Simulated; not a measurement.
Method: DFT PBE, scalar-relativistic, plane waves, PAW. All cells share a 420 eV cutoff and Γ-centred k meshes spaced at most about 0.3 Å⁻¹ (about 0.25 or finer for metals, 2π included). No spin polarisation.

Temperature and zero-point effects are left out.

Two forms of LaSe₂ were relaxed alike.

A.

```
CELL_PARAMETERS angstrom
8.64826 0.00000 0.00000
0.00000 4.28013 0.00000
-0.04875 0.00000 8.55578
ATOMIC_POSITIONS crystal
La 0.72340 0.77829 0.87336
La 0.72340 0.72171 0.37336
La 0.27660 0.22171 0.12664
La 0.27660 0.27830 0.62664
Se 0.99774 0.32200 0.88242
Se 0.00226 0.82200 0.61758
Se 0.99774 0.17800 0.38242
Se 0.63448 0.24156 0.12575
Se 0.36552 0.74156 0.37425
Se 0.00226 0.67800 0.11758
Se 0.63448 0.25844 0.62575
Se 0.36552 0.75844 0.87425
```

B.

```
CELL_PARAMETERS angstrom
-2.91835 2.91835 2.91380
2.91835 -2.91835 2.91380
2.91835 2.91835 -2.91380
ATOMIC_POSITIONS crystal
La 0.50000 0.50000 0.00000
Se 0.50000 0.00000 0.50000
Se 0.00000 0.50000 0.50000
```

Question: Which would you expect to be lower, and how large is the difference?

Answer: A is lower, by 0.51 eV/atom. A has space group P2_1/c (No. 14), 26.4 Å³/atom and a gap of 0.22 eV on its mesh; B has space group I4/mmm (No. 139), 33.1 Å³/atom and no gap. Counting Se atoms around La (those within 1.25 times the shortest such distance or 1.15 times the sum of covalent radii), A has La 9 and B has La 4. A holds Se–Se pairs (shortest 2.52 Å); in B the shortest Se–Se distance is 2.91 Å, near bonding range too. The denser one is the lower, and pressure would at first widen the difference. Origin: A, reached from a Materials Project cell; B, invented.

Kohn–Sham gaps at this level usually fall short of measured ones. In I4/mmm an odd number of electrons in the primitive cell allows no gap without spin; a larger cell or a magnetic state could open one. A magnetic state wasn't ruled out in cells without spin, among them I4/mmm. Cells relaxed within their symmetry can be saddle points.
